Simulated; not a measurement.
**TiH2: zone-centre modes under pressure**

TiH2, Fm-3m, a = 4.346 Å. The structure is a COD entry; whether it is the stable form wasn't checked. The program: LDA, PAW, 420 eV, Γ-centred 18×18×18 mesh on 3 atoms, Fermi-Dirac smearing 0.15 eV; no spin polarisation. Cell and atoms are relaxed at each pressure with the symmetry kept; optical modes at Γ by linear response, in cm⁻¹, matched by rank (the highest 2 distinct ones).

```
P (GPa) V (Å³/atom)      ω1      ω2
      0        6.839  1185.9  1338.6
      3        6.715  1214.6  1363.6
     10        6.464       ?       ?
```

Q: Get each mode's Grüneisen parameter γ = −d ln ω/d ln V from the other rows and predict the missing frequencies.

A: ln(V/V0) = 0.0000, -0.0183, -0.0564; a line through ln(ω/ω0) of the 2 known rows gives ω1: γ = 1.307, predicted 1276.6, computed 1275.1; ω2: γ = 1.011, predicted 1417.1, computed 1416.7. The worst miss is 0.1 %, or 2 % of the shift under pressure, so a constant γ serves at that level. In a metal these frequencies hang on the mesh and smearing.

The mesh isn't the same in all rows (18×18×18, 20×20×20).

Cost: 3 runs of about 4.3 core-minutes in all, on Arm Neoverse V2 (shared hosts).